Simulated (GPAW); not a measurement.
Crystal: Cd.

```
Cd
1.0
    -1.78432    1.78432    1.78432
     1.78432   -1.78432    1.78432
     1.78432    1.78432   -1.78432
Cd
1
Direct
  0.00000 0.00000 0.00000
```

This isn't the form of Cd at room conditions, which is hcp.

| Quantity | Value |
| --- | --- |
| Program | GPAW 26.7.0 |
| Task | relaxation of cell and atoms |
| Functional | RPBE |
| Potentials or basis | the program's PAW data sets (release 1.2.1) made for this functional |
| Cutoff | 600 eV |
| Basis | pw |
| k mesh | 10 × 10 × 10 |
| Occupations | fermi-dirac, width 0.05 eV |
| Spin | no spin polarisation |

At the start: pressure 3.0 GPa; volume 22.72 Å³/atom.

Task: How do energy, volume and symmetry change on relaxing?

Result: Over 4 steps the energy falls by 19.1 meV/atom and the volume is 24.82 Å³/atom (+9.2 %); space group Im-3m (No. 229, to 0.05 Å).

The path:
```csv
step,energy change (eV),largest force (eV/Å),pressure (GPa),volume (Å³)
1,0.0000,0.0000,3.02,22.72
2,-0.0069,0.0000,2.29,23.14
3,-0.0189,0.0000,0.22,24.64
4,-0.0191,0.0000,0.02,24.82
```

Final structure:
```
Cd
1.0
    -1.83758    1.83758    1.83758
     1.83758   -1.83758    1.83758
     1.83758    1.83758   -1.83758
Cd
1
Direct
  0.00000 0.00000 0.00000
```

Caveat: the real-space grid changes only in steps as the cell moves.

The RPBE cell relaxation behind this needed 30 s (wall time) on one thread of Arm Neoverse V2. The host was shared with other jobs.
